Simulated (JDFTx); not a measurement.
## SnS under changes of volume

One of the cells (24.389 Å³/atom); the others are scaled copies at fixed shape and fractional positions:

```xyz
2
Lattice="0.0000 2.9000 2.9000 2.9000 0.0000 2.9000 2.9000 2.9000 0.0000" Properties=species:S:1:pos:R:3 pbc="T T T"
Sn    2.9000    2.9000    2.9000
S     0.0000    0.0000    0.0000
```

Measurements of this composition are mostly on another form, of space group No. 62.

| Item | Value |
| --- | --- |
| Program | JDFTx 1.7.0 (patched build) |
| Functional | PBEsol |
| Potentials or basis | PseudoDojo-SR-PBEsol-0.4.1-standard with smoothed tails |
| Cutoff | 980 eV |
| Density cutoff | 7837 eV |
| k mesh | 8 × 8 × 8 |
| Occupations | fermi-dirac, width 0.05 eV |
| Spin | no spin polarisation |

| volume (Å³/atom) | energy over the lowest point (meV/atom) | pressure (GPa) | gap on the mesh (eV) |
| --- | --- | --- | --- |
| 22.926 | 4.23 | 2.1 | 0.73 |
| 23.413 | 0.08 | 0.7 | 0.71 |
| 23.901 | 0.00 | -0.6 | 0.68 |
| 24.389 | 3.60 | -1.8 | 0.66 |
| 24.877 | ? | ? | ? |
| 25.365 | 20.38 | -3.7 | 0.53 |
| 25.852 | 32.94 | -4.5 | 0.44 |

What does the run at 24.877 Å³/atom give?

Energy over the lowest point 10.50 meV/atom; pressure -2.8 GPa; gap on the mesh 0.62 eV.

Worked out: A Birch-Murnaghan fit of order 3 (a polynomial in V^(-2/3)) to the other rows has its minimum at 23.66 Å³/atom with B0 = V·E''(V) = 61 GPa and B' = 4.1. It gives 10.50 meV/atom at 24.877 Å³/atom, against the run's 10.50, and -dE/dV = -2.8 GPa, against -2.8. A parabola through the other rows of the gap, of slope -3.17 eV per unit of ln V there, gives 0.59 eV, against the run's 0.62.

Energies are extrapolated to zero smearing.

Caveats: spin-orbit coupling is left out, which moves the levels of the heavy elements.

A mesh can miss the band edges.

Cost: 7 timed runs behind this (PBEsol equation of state; inputs of 2 atoms) needed 39 to 44 s of wall time each (median 43 s), on one thread of AMD EPYC 9R45 (Zen 5). Launch command: `jdftx -c 1 -i SnS.in -o SnS.out`. The hosts were shared with other jobs.
